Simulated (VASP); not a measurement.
# Self-consistent run: which mistake do these runs share?

Each of these inputs has the same fault, where another one for the same material works.

| Material | Functional | What happens |
|---|---|---|
| Li, Fm-3m (no. 225) | PBE | stops |
| Al₂Cu, P4/mmm (no. 123) | PBEsol | stops |
| CuAu, P4/mmm (no. 123) | PBE | stops |
| La, P6_3/mmc (no. 194) | PBE | stops |
| BaTiO₃, Pm-3m (no. 221) | TPSS | stops |
| Sc, P6_3/mmc (no. 194) | LDA | stops |
| PbTe, Fm-3m (no. 225) | r2SCAN | stops |
| TiAl, P4/mmm (no. 123) | r2SCAN | stops |

VASP's message: «ERROR: charge density could not be read from file CHGCAR for ICHARG>10».

## Answer

Restart asked without its files. ICHARG = 11 keeps the density of an earlier run, so that run's CHGCAR must lie in the folder.

The input for Li that works:

INCAR:
```
SYSTEM = Li
  GGA = PE
  ISMEAR = 1
  SIGMA = 0.1
  LWAVE = .False.
  LCHARG = .False.
  ISIF = 2
  PREC = Accurate
  LASPH = .True.
  LREAL = .False.
  ALGO = Normal
  EDIFF = 1E-6
  NELM = 120
  GGA_COMPAT = .False.
  ENCUT = 800
```

KPOINTS:
```
k-points
0
Gamma
  13 13 13
```

POSCAR:
```
Li
1.0
    0.0000000000      2.2020000000      2.2020000000
    2.2020000000      0.0000000000      2.2020000000
    2.2020000000      2.2020000000      0.0000000000
Li
1
Direct
    0.0000000000      0.0000000000      0.0000000000
```

Commands:
```
cat potpaw_PBE.64/Li_sv/POTCAR > POTCAR
mpirun -np 1 vasp_std > vasp.out
```

Changes against the working input:
```
+ ICHARG = 11
```

The faulty run was also given a lower NELM, to keep it short.
